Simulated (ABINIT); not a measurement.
# NdSb (Fm-3m) in ABINIT: reference runs

How does NdSb come out in PBE? The cell is run as given.

All numbers are computed with ABINIT 10.8.3 (patched build); they aren't measurements. Logs are shortened: lines on timing, memory, paths and dates and some standing lists are left out, and cuts for length are marked. The log counts tension as positive stress, the text compression.

## (1) The structure

Symmetry: Fm-3m, No. 225, cubic system. The conventional cell has a = 6.338 Å, b = 6.338 Å, c = 6.338 Å, α = 90.00°, β = 90.00°, γ = 90.00°. Around Nd (site symmetry m-3m) lie 6 Sb at 3.17 Å. Around Sb (site symmetry m-3m) lie 6 Nd at 3.17 Å.

## (2) Single point, PBE, collinear spin, ferromagnetic start

Input file run.abi:

```
# Pseudopotentials
pp_dirpath "./"
pseudos "Nd.GGA_PBE-JTH.xml, Sb.GGA_PBE-JTH.xml"

# Structure
structure "poscar:POSCAR"
natom 2

# Plane-wave basis
ecut 20.0
pawecutdg 40.0

# k points
kptopt 1
ngkpt 7 7 7
nshiftk 1
shiftk 0.0 0.0 0.0

# Exchange and correlation
ixc 11

# Bands and occupations
nband 23
occopt 3
tsmear 0.00183747

# Spin
nsppol 2
spinat
     0.0000000000     0.0000000000     3.0000000000
     0.0000000000     0.0000000000     0.0000000000

# SCF cycle
nstep 100
tolvrs 1.0e-9

# Output
iomode 3
prtwf 0
prtden 0
prteig 0
prtebands 0
```

Input file POSCAR:

```
NdSb
1.0
    0.0000000000      3.1690000000      3.1690000000
    3.1690000000      0.0000000000      3.1690000000
    3.1690000000      3.1690000000      0.0000000000
Nd Sb
1 1
Direct
    0.0000000000      0.0000000000      0.0000000000  Nd
    0.5000000000      0.5000000000      0.5000000000  Sb
```

Potentials or basis: JTH PAW PBE v2.0.

On the command line:

```
abinit run.abi > log 2>&1
```

run.abo:

```text
.Version 10.8.3 of ABINIT
 Symmetries : space group Fm -3 m (#225); Bravais cF (face-center cubic)
================================================================================
 Values of the parameters that define the memory need of the present run
     intxc =       0    ionmov =       0      iscf =      17    lmnmax =      32
     lnmax =       8     mgfft =      36  mpssoang =       4    mqgrid =    3001
     natom =       2  nloc_mem =       2    nspden =       2   nspinor =       1
    nsppol =       2      nsym =      48    n1xccc =       1    ntypat =       2
    occopt =       3   xclevel =       2
       mpw =        1862          nfft =       46656          nkpt =          20
 PAW method is used; the additional fine FFT grid is defined by:
   mgfftf=        50    nfftf =    125000
================================================================================
================================================================================

--------------------------------------------------------------------------------
------------- Echo of variables that govern the present computation ------------
--------------------------------------------------------------------------------
 -outvars: echo values of preprocessed input variables --------
            acell      1.0000000000E+00  1.0000000000E+00  1.0000000000E+00 Bohr
              amu      1.44240000E+02  1.21753000E+02
             ecut      2.00000000E+01 Hartree
              ixc          11
         kptrlatt        7    0    0      0    7    0      0    0    7
          kptrlen      5.92835421E+01
            natom           2
            nband          23
            ngfft          36      36      36
          ngfftdg          50      50      50
             nkpt          20
           nspden           2
           nsppol           2
            nstep         100
             nsym          48
           ntypat           2
           occopt           3
        pawecutdg      4.00000000E+01 Hartree
         pawxcdev           0
           prtden           0
        prtebands           0
           prteig           0
            prtwf           0
            rprim      0.0000000000E+00  5.9885420930E+00  5.9885420930E+00
                       5.9885420930E+00  0.0000000000E+00  5.9885420930E+00
                       5.9885420930E+00  5.9885420930E+00  0.0000000000E+00
          spgroup         225
           spinat      0.0000000000E+00  0.0000000000E+00  3.0000000000E+00
                       0.0000000000E+00  0.0000000000E+00  0.0000000000E+00
           tolvrs      1.00000000E-09
           tsmear      1.83747000E-03 Hartree
            typat      1  2
           useylm           1
           xangst      0.0000000000E+00  0.0000000000E+00  0.0000000000E+00
                       3.1690000000E+00  3.1690000000E+00  3.1690000000E+00
[... 171 lines left out ...]
 Fermi (or HOMO) energy (hartree) =   0.17271   Average Vxc (hartree)=  -0.34994
 Magnetization (Bohr magneton)=  3.09043079E+00
 Total spin up =  1.60452154E+01   Total spin down =  1.29547846E+01
 Eigenvalues (hartree) for nkpt=  20  k points, SPIN UP:
 kpt#   1, nband= 23, wtk=  0.00292, kpt=  0.0000  0.0000  0.0000 (reduced coord)
  -1.19620   -0.84311   -0.84311   -0.84209   -0.84209   -0.84209   -0.50113   -0.50113
  -0.50113   -0.16087    0.15401    0.15401    0.15401    0.16880    0.17497    0.17497
   0.17497    0.22773    0.22773    0.22773    0.23955    0.23955    0.23955
      occupation numbers for kpt#   1
   1.00000    1.00000    1.00000    1.00000    1.00000    1.00000    1.00000    1.00000
   1.00000    1.00000    0.99996    0.99996    0.99996    0.89317    0.22542    0.22542
   0.22542    0.00000    0.00000    0.00000    0.00000    0.00000    0.00000
 prteigrs : prtvol=0 or 1, do not print more k-points.

 Eigenvalues (hartree) for nkpt=  20  k points, SPIN DOWN:
 kpt#   1, nband= 23, wtk=  0.00292, kpt=  0.0000  0.0000  0.0000 (reduced coord)
  -1.14158   -0.84396   -0.84396   -0.84293   -0.84293   -0.84293   -0.46003   -0.46003
  -0.46003   -0.16278    0.18828    0.18828    0.18828    0.24085    0.24085    0.24085
   0.24791    0.25531    0.25531    0.25531    0.26742    0.26742    0.28138
      occupation numbers for kpt#   1
   1.00000    1.00000    1.00000    1.00000    1.00000    1.00000    1.00000    1.00000
   1.00000    1.00000    0.00021    0.00021    0.00021    0.00000    0.00000    0.00000
   0.00000    0.00000    0.00000    0.00000    0.00000    0.00000    0.00000
 prteigrs : prtvol=0 or 1, do not print more k-points.

--- !EnergyTerms
iteration_state     : {dtset: 1, }
comment             : Components of total free energy in Hartree
kinetic             :  1.54713168866406E+01
hartree             :  3.60801993315604E+01
xc                  : -8.47140414965683E+00
Ewald energy        : -9.96868147436235E+01
psp_core            :  6.11442672033925E+00
local_psp           : -1.03712300556121E+02
PAW spherical_terms :  1.37946317427877E+01
internal            : -1.40409944768073E+02
'-kT*entropy'       : -6.68036026493368E-03
total_energy        : -1.40416625128338E+02
total_energy_eV     : -3.82093102172433E+03
...

--- !EnergyTermsDC
iteration_state     : {dtset: 1, }
comment             : '"Double-counting" decomposition of free energy'
band_energy         : -1.26895584324306E+01
Ewald energy        : -9.96868147436235E+01
psp_core            :  6.11442672033925E+00
xc_dc               : -3.39223905358081E+01
PAW spherical_terms : -2.25597597913113E-01
internal            : -1.40409934589436E+02
'-kT*entropy'       : -6.68036026493368E-03
total_energy_dc     : -1.40416614949701E+02
total_energy_dc_eV  : -3.82093074474950E+03
...

--- !EnergyTermsWithPAWCore
iteration_state     : {dtset: 1, }
comment             : 'Components of total free energy, including PAW core contributions'
Total energy        : -1.61058745820786E+04
Total energy DC     : -1.61058745719000E+04
Total energy (eV)   : -4.38263174082270E+05
Total energy DC (eV): -4.38263173805295E+05
...

 Cartesian components of stress tensor (hartree/bohr^3)
  sigma(1 1)= -4.47547461E-05  sigma(3 2)=  0.00000000E+00
  sigma(2 2)= -4.47547461E-05  sigma(3 1)=  0.00000000E+00
  sigma(3 3)= -4.47547461E-05  sigma(2 1)=  0.00000000E+00

-Cartesian components of stress tensor (GPa)         [Pressure=  1.3167E+00 GPa]
- sigma(1 1)= -1.31673009E+00  sigma(3 2)=  0.00000000E+00
- sigma(2 2)= -1.31673009E+00  sigma(3 1)=  0.00000000E+00
- sigma(3 3)= -1.31673009E+00  sigma(2 1)=  0.00000000E+00

== END DATASET(S) ==============================================================
================================================================================

 -outvars: echo values of variables after computation  --------
            acell      1.0000000000E+00  1.0000000000E+00  1.0000000000E+00 Bohr
           etotal     -1.4041661495E+02
            fcart     -0.0000000000E+00 -0.0000000000E+00 -0.0000000000E+00
                      -0.0000000000E+00 -0.0000000000E+00 -0.0000000000E+00
            rprim      0.0000000000E+00  5.9885420930E+00  5.9885420930E+00
                       5.9885420930E+00  0.0000000000E+00  5.9885420930E+00
                       5.9885420930E+00  5.9885420930E+00  0.0000000000E+00
           strten     -4.4754746054E-05 -4.4754746054E-05 -4.4754746054E-05
                       0.0000000000E+00  0.0000000000E+00  0.0000000000E+00
           xangst      0.0000000000E+00  0.0000000000E+00  0.0000000000E+00
                       3.1690000000E+00  3.1690000000E+00  3.1690000000E+00
             xred      0.0000000000E+00  0.0000000000E+00  0.0000000000E+00
                       5.0000000000E-01  5.0000000000E-01  5.0000000000E-01
 Calculation completed.
```

Wall time 2.4 min (1 thread of Arm Neoverse V1, shared host); peak memory 0.21 GiB.

What came out:

| Quantity | Value |
| --- | --- |
| Free energy | -3820.9307 eV |
| Pressure | 1.3 GPa |
| Band gap on the k mesh | none (metal or under the smearing width) |
| Net moment | 3.09 μB per cell |
| Site moments | Nd +3.15; Sb -0.10 μB |
| Valence electrons inside the program's atomic spheres | Nd 11.21; Sb 12.58 |

Caveat: the magnetic or orbital state may not be the lowest; spin-orbit coupling is left out, which moves the levels of the heavy elements; without U or exact exchange the f levels are misplaced, which can close gaps and shift moments and volumes. The state reached can hang on the start; a lower one may exist.
